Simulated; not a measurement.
**Computed properties of TiH2**

```yaml
crystal:
  lattice:
    - [0.00000, 2.21580, 2.21580]
    - [2.21580, 0.00000, 2.21580]
    - [2.21580, 2.21580, 0.00000]
  atoms:
    - { symbol: Ti, position: [0.00000, 0.00000, 0.00000] }
    - { symbol: H, position: [0.25000, 0.25000, 0.25000] }
    - { symbol: H, position: [0.75000, 0.75000, 0.75000] }
```

Atom numbers follow the list: Ti1, H2, H3.

The conventional cell has a = 4.432 Å, b = 4.432 Å, c = 4.432 Å, α = 90.00°, β = 90.00°, γ = 90.00°. Around Ti (atom 1) lie 8 H at 1.92 Å. Around H (atom 2) lie 4 Ti at 1.92 Å.

The cell is COD entry 1532053, as deposited and not checked against the literature; nothing was relaxed.

Levels of theory: DFT, PBE, all-electron LAPW, scalar-relativistic; DFT, PBE, PAW with the program's default frozen-core files, scalar-relativistic.

For LAPW: a Γ-centred 13×13×13 k mesh, Fermi–Dirac smearing of 0.03 eV, basis error target 1 meV/atom, no spin polarisation. PAW takes a cutoff of 420 eV at this cell. The runs share mesh, smearing and spin set-up. Values come from LAPW unless marked.

```yaml
Pressure_at_this_cell: -0.89 GPa
Band_gap: none at this level of theory (metallic, semimetallic, or a small gap that the functional closes)
Density_of_states_at_the_Fermi_level_0.2_eV_bin: 2.02 states/eV per cell
Löwdin_charges_with_0.08_e_of_the_cell_spilling_out_of_the_atomic_basis_so_their_sizes_and_signs_hang_on_that_basis: Ti1 0.54, H2 -0.23 e
Bader_charges_from_the_PAW_run: Ti1 +1.40, H2 -0.70 e
Volume_per_atom: 7.25 Å³
```

Of two timed runs behind this (inputs of 3 atoms), the shorter needed 6.7 s of wall time and the longer 15 s, on one thread (processor not recorded). The program was a development build.
